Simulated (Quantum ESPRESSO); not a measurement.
Wanted: an ASE script for a Quantum ESPRESSO 7.5 run.

```
Task                   : equation of state
Functional             : PW86PBE
Dispersion             : D4
Potentials or basis    : PseudoDojo 0.4.1 SR PBE standard
Cutoff                 : 1143 eV
Density cutoff         : 4572 eV
k mesh                 : 8 × 8 × 8
Occupations            : fermi-dirac, width 0.05 eV
Spin                   : no spin polarisation
Dispersion computed by : dftd4 4.3.1 through ASE
Mixing beta            : 0.5
Most SCF iterations    : 120
SCF threshold          : 4e-10 Ry
```

The structure of AlAs lies in AlAs.cif:

```cif
data_AlAs
_cell_length_a 5.66080000
_cell_length_b 5.66080000
_cell_length_c 5.66080000
_cell_angle_alpha 90.00000000
_cell_angle_beta 90.00000000
_cell_angle_gamma 90.00000000
_space_group_name_H-M_alt 'F-43m'
_space_group_name_Hall 'F -4 2 3'
_space_group_IT_number 216
loop_
_space_group_symop_operation_xyz
'x,y,z'
'y,-x,-z'
'-x,-y,z'
'-y,x,-z'
'x,-y,-z'
'y,x,z'
'-x,y,-z'
'-y,-x,z'
'z,x,y'
'-z,y,-x'
'z,-x,-y'
'-z,-y,x'
'-z,x,-y'
'z,y,x'
'-z,-x,y'
'z,-y,-x'
'y,z,x'
'-x,-z,y'
'-y,z,-x'
'x,-z,-y'
'-y,-z,x'
'x,z,y'
'y,-z,-x'
'-x,z,-y'
'x,y+1/2,z+1/2'
'y,-x+1/2,-z+1/2'
'-x,-y+1/2,z+1/2'
'-y,x+1/2,-z+1/2'
'x,-y+1/2,-z+1/2'
'y,x+1/2,z+1/2'
'-x,y+1/2,-z+1/2'
'-y,-x+1/2,z+1/2'
'z,x+1/2,y+1/2'
'-z,y+1/2,-x+1/2'
'z,-x+1/2,-y+1/2'
'-z,-y+1/2,x+1/2'
'-z,x+1/2,-y+1/2'
'z,y+1/2,x+1/2'
'-z,-x+1/2,y+1/2'
'z,-y+1/2,-x+1/2'
'y,z+1/2,x+1/2'
'-x,-z+1/2,y+1/2'
'-y,z+1/2,-x+1/2'
'x,-z+1/2,-y+1/2'
'-y,-z+1/2,x+1/2'
'x,z+1/2,y+1/2'
'y,-z+1/2,-x+1/2'
'-x,z+1/2,-y+1/2'
'x+1/2,y,z+1/2'
'y+1/2,-x,-z+1/2'
'-x+1/2,-y,z+1/2'
'-y+1/2,x,-z+1/2'
'x+1/2,-y,-z+1/2'
'y+1/2,x,z+1/2'
'-x+1/2,y,-z+1/2'
'-y+1/2,-x,z+1/2'
'z+1/2,x,y+1/2'
'-z+1/2,y,-x+1/2'
'z+1/2,-x,-y+1/2'
'-z+1/2,-y,x+1/2'
'-z+1/2,x,-y+1/2'
'z+1/2,y,x+1/2'
'-z+1/2,-x,y+1/2'
'z+1/2,-y,-x+1/2'
'y+1/2,z,x+1/2'
'-x+1/2,-z,y+1/2'
'-y+1/2,z,-x+1/2'
'x+1/2,-z,-y+1/2'
'-y+1/2,-z,x+1/2'
'x+1/2,z,y+1/2'
'y+1/2,-z,-x+1/2'
'-x+1/2,z,-y+1/2'
'x+1/2,y+1/2,z'
'y+1/2,-x+1/2,-z'
'-x+1/2,-y+1/2,z'
'-y+1/2,x+1/2,-z'
'x+1/2,-y+1/2,-z'
'y+1/2,x+1/2,z'
'-x+1/2,y+1/2,-z'
'-y+1/2,-x+1/2,z'
'z+1/2,x+1/2,y'
'-z+1/2,y+1/2,-x'
'z+1/2,-x+1/2,-y'
'-z+1/2,-y+1/2,x'
'-z+1/2,x+1/2,-y'
'z+1/2,y+1/2,x'
'-z+1/2,-x+1/2,y'
'z+1/2,-y+1/2,-x'
'y+1/2,z+1/2,x'
'-x+1/2,-z+1/2,y'
'-y+1/2,z+1/2,-x'
'x+1/2,-z+1/2,-y'
'-y+1/2,-z+1/2,x'
'x+1/2,z+1/2,y'
'y+1/2,-z+1/2,-x'
'-x+1/2,z+1/2,-y'
loop_
_atom_site_label
_atom_site_type_symbol
_atom_site_symmetry_multiplicity
_atom_site_Wyckoff_symbol
_atom_site_fract_x
_atom_site_fract_y
_atom_site_fract_z
_atom_site_occupancy
As1 As 4 c 0.2500000000 0.2500000000 0.2500000000 1
Al1 Al 4 a 0.0000000000 0.0000000000 0.0000000000 1
```

The input as run:

run.py

```python
import numpy as np
from ase.calculators.espresso import Espresso, EspressoProfile
import spglib
from ase import Atoms
from ase.io import read

atoms = read('AlAs.cif')
cell, pos, num = spglib.standardize_cell((atoms.cell[:], atoms.get_scaled_positions(), atoms.numbers), to_primitive=True, symprec=1e-4)
atoms = Atoms(numbers=num, cell=cell, scaled_positions=pos, pbc=True)

input_data = {
    'control': {'calculation': 'scf', 'prefix': 'pwscf', 'outdir': './tmp', 'tprnfor': True, 'tstress': True, 'disk_io': 'nowf'},
    'system': {'ecutwfc': 84.0, 'nbnd': 15, 'input_dft': 'pw86pbe', 'occupations': 'smearing', 'smearing': 'fd', 'degauss': 0.00367493},
    'electrons': {'conv_thr': 4e-10, 'electron_maxstep': 120, 'mixing_beta': 0.5},
}
pseudopotentials = {'As': 'As.upf', 'Al': 'Al.upf'}
profile = EspressoProfile(command='pw.x', pseudo_dir='pseudo')
dft = Espresso(profile=profile, input_data=input_data, pseudopotentials=pseudopotentials, kpts=(8, 8, 8), koffset=(0, 0, 0))
from ase.calculators.mixing import SumCalculator
from dftd4.ase import DFTD4
d4 = DFTD4(method='pw86pbe')
atoms.calc = SumCalculator([dft, d4])

from ase.eos import EquationOfState
from ase.units import GPa
cell, v, e = atoms.cell.copy(), [], []
for x in [0.94, 0.96, 0.98, 1.0, 1.02, 1.04, 1.06]:
    atoms.set_cell(cell * x ** (1 / 3), scale_atoms=True)
    v.append(atoms.get_volume() / len(atoms))
    e.append(atoms.get_potential_energy() / len(atoms))
    print(f'V {v[-1]:.6f} A^3/atom  E {e[-1]:.8f} eV/atom')
v0, e0, b0 = EquationOfState(v, e, eos='birchmurnaghan').fit()
print(f'V0 {v0:.5f} A^3/atom  E0 {e0:.6f} eV/atom  B0 {b0 / GPa:.2f} GPa')
```

Potentials or basis: PseudoDojo 0.4.1 SR PBE standard.

The run is started by

```sh
$ OMP_NUM_THREADS=1 python run.py
```

Results of the run:

| Property | Result |
| --- | --- |
| Equilibrium volume | 23.20 Å³/atom |
| Bulk modulus | 69 GPa |
| Pressure derivative of the bulk modulus | 4.3 |

Caveat: the potentials were made for another functional, which shifts forces and pressure.

It took 2.8 min on 1 thread of AMD EPYC 7B13 (Zen 3), with other jobs on the host, peak memory 0.09 GiB.
